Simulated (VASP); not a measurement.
The system is Zr2Al3.

```
Zr Al
1.0
     0.00000    6.96729    2.78263
     4.79043    0.00000    2.78263
     4.79043    6.96729    0.00000
Zr Al
4 6
Direct
  0.27229 0.74005 0.12233
  0.74005 0.27229 0.86533
  0.38467 0.12767 0.50995
  0.12767 0.38467 0.97771
  0.86545 0.86545 0.13455
  0.11545 0.11545 0.38455
  0.68320 0.31394 0.54800
  0.31394 0.68320 0.45486
  0.79514 0.70200 0.93606
  0.70200 0.79514 0.56680
```

The cell comes from a database or a generator and needn't be the stable form of this composition.

```yaml
Program: VASP 6.6.1
Task: relaxation of cell and atoms
Functional: LDA
Potentials_or_basis: VASP PAW LDA potentials, release 64 (Zr_sv, Al)
Cutoff: 600 eV
k_mesh: 8 × 8 × 8
Occupations: methfessel-paxton, width 0.1 eV
Spin: no spin polarisation
```

At the start: pressure -4.2 GPa; volume 18.57 Å³/atom.

How do energy, volume and symmetry change on relaxing?

Over 13 steps the energy falls by 10.4 meV/atom and the volume is 17.89 Å³/atom (-3.7 %); space group Fdd2 (No. 43, to 0.05 Å).

The path:
```
step  energy change (eV)  largest force (eV/Å)  pressure (GPa)  volume (Å³)
   1              0.0000                0.2077           -4.18       185.75
   2             -0.0191                0.1298            4.29       173.03
   3             -0.0946                0.1547            0.03       178.88
   4             -0.0946                0.1536            0.12       178.75
   5             -0.0981                0.1010            0.11       178.75
   6             -0.1003                0.0860            0.08       178.76
   7             -0.1022                0.0520           -0.11       179.07
   8             -0.1026                0.0430           -0.24       179.28
   9             -0.1034                0.0372            0.20       178.62
  10             -0.1034                0.0369            0.10       178.77
  11             -0.1039                0.0180            0.00       178.90
  12             -0.1039                0.0161            0.00       178.92
  13             -0.1040                0.0069           -0.02       178.92
```

Final structure:
```cif
data_structure
_symmetry_space_group_name_H-M 'P 1'
_symmetry_Int_Tables_number 1
_cell_length_a 7.3952
_cell_length_b 5.4807
_cell_length_c 8.3442
_cell_angle_alpha 60.546
_cell_angle_beta 40.190
_cell_angle_gamma 79.264
_cell_volume 178.92
loop_
_atom_site_label
_atom_site_type_symbol
_atom_site_fract_x
_atom_site_fract_y
_atom_site_fract_z
_atom_site_occupancy
Zr1 Zr 0.26970 0.74130 0.12513 1
Zr2 Zr 0.74130 0.26970 0.86387 1
Zr3 Zr 0.38613 0.12487 0.50870 1
Zr4 Zr 0.12487 0.38613 0.98030 1
Al1 Al 0.87185 0.87185 0.12815 1
Al2 Al 0.12185 0.12185 0.37815 1
Al3 Al 0.67857 0.31352 0.55061 1
Al4 Al 0.31352 0.67857 0.45730 1
Al5 Al 0.79270 0.69939 0.93648 1
Al6 Al 0.69939 0.79270 0.57143 1
```

Time and hardware: the LDA cell relaxation behind this (10 atoms in its input) needed 17 min of wall time on 4 MPI ranks of Intel Xeon 6975P-C (Granite Rapids). Command: `mpirun -np 4 vasp_std > vasp.out`. The host was shared with other jobs.
